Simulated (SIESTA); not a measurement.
**BaO2 in SIESTA: the effect of functional**

Crystal: BaO2.

```
Ba O
1.0
    -1.90080    1.90080    3.38930
     1.90080   -1.90080    3.38930
     1.90080    1.90080   -3.38930
Ba O
1 2
Direct
  0.00000 0.00000 0.00000
  0.60930 0.60930 0.00000
  0.39070 0.39070 0.00000
```

Alike in all runs:

| Item | Value |
| --- | --- |
| Program | SIESTA 5.4.2 |
| Task | band structure |
| Basis | DZP (energy shift 0.003 Ry; two zetas on semicore shells; d shell added on Ba) |
| Grid cutoff | 800 Ry |
| Energy shift | 0.003 Ry |
| k mesh | 10 × 10 × 10 |
| Occupations | fermi-dirac, width 0.05 eV |
| Spin | no spin polarisation |

| functional | potentials or basis | gap on the mesh (eV) | pressure (GPa) | largest force (eV/Å) |
| --- | --- | --- | --- | --- |
| AM05 | PseudoDojo 0.4 standard (PBEsol files) | 2.00 | 1.4 | 0.03 |
| BLYP | PseudoDojo 0.4 standard (PBE files) | 2.26 | 9.8 | 1.03 |
| vdW-DF-cx | PseudoDojo 0.4 standard (PBE files) | ? | ? | ? |

Question: What does the run with functional vdW-DF-cx give?

Answer: gap on the mesh 2.03 eV; pressure 1.8 GPa; largest force 0.48 eV/Å.

Caveats: this set's barium file shifts pressures by up to 1 GPa against other sets; the potentials were made for another functional, which shifts forces and pressure; spin-orbit coupling is left out, which moves the levels of the heavy elements; the basis of atomic orbitals isn't converged, which shifts pressures, moduli and gaps.

Wall-clock times with 3 atoms in the input: AM05 band structure, 1.7 min; BLYP band structure, 1.8 min; vdW-DF-cx band structure, 2.5 min. They ran on one thread of Intel Xeon Platinum 8259CL (Skylake/Cascade Lake). Launch command of the longest: `siesta BaO2.fdf > BaO2.out 2>&1`. The times give a sense of scale, and aren't a controlled comparison. The hosts were shared, so the times are rough.
